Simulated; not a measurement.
# LaPd₃: stiffness from a series of strains

```
CELL_PARAMETERS angstrom
4.22800 0.00000 0.00000
0.00000 4.22800 0.00000
0.00000 0.00000 4.22800
ATOMIC_POSITIONS crystal
La 0.00000 0.00000 0.00000
Pd 0.00000 0.50000 0.50000
Pd 0.50000 0.00000 0.50000
Pd 0.50000 0.50000 0.00000
```

Atoms are numbered in the order listed.

The cell comes from COD entry 1523422, which wasn't checked; take it as a given geometry.

Spin polarisation is left out, and whether a magnetic state lies lower isn't shown here.

Spin–orbit coupling is left out, though it moves levels of the heavy atoms by tenths of an eV or more.

The calculation used DFT, PBEsol, all-electron LAPW, scalar-relativistic.

Sampling and basis: a Γ-centred 9×9×9 k mesh, Fermi–Dirac smearing of 0.03 eV, basis error target 1 meV/atom, no spin polarisation.

The strain is applied along the Cartesian axes of the cell as listed (γ is the engineering shear, twice εxy = εyz = εzx). Fractional coordinates are held (clamped ions).

σ is the change of stress from the unstrained cell, whose pressure is -6.27 GPa (positive in compression); in σ tension is positive, so slopes are stress–strain coefficients at that pressure. In a metal the k mesh adds noise.

Only quantities that a quadratic follows smoothly over the whole series are listed; rougher ones are left out.

| γ | σxy (GPa) |
| --- | --- |
| -0.0200 | -0.88 |
| 0.0000 | 0.00 |
| 0.0100 | 0.46 |
| 0.0200 | 0.92 |

**Question.** Fit the series and read off the stiffness at zero strain.

**Answer.** Least-squares fits y = p0 + p1 x + p2 x² to the rows give σxy (GPa): p1 = 45, p2 = 45. So C44 (clamped ions) = 45 GPa.

**Question.** One run, at γ = -0.0100, is withheld. Predict its row.

**Answer.** The fits give -0.44; the run gave -0.44.

Run times: 5 timed runs behind this (inputs of 4 atoms) took 38 to 62 s of wall time each (median 59 s), on one thread of Intel Xeon 6975P-C (Granite Rapids). Launch command: `dft run input.yaml --threads 1 --pin off --max-ram 4096MiB --backend cpu --events-out ev --progress --plain --runs-dir out`. The hosts were shared with other jobs. The program was a development build.
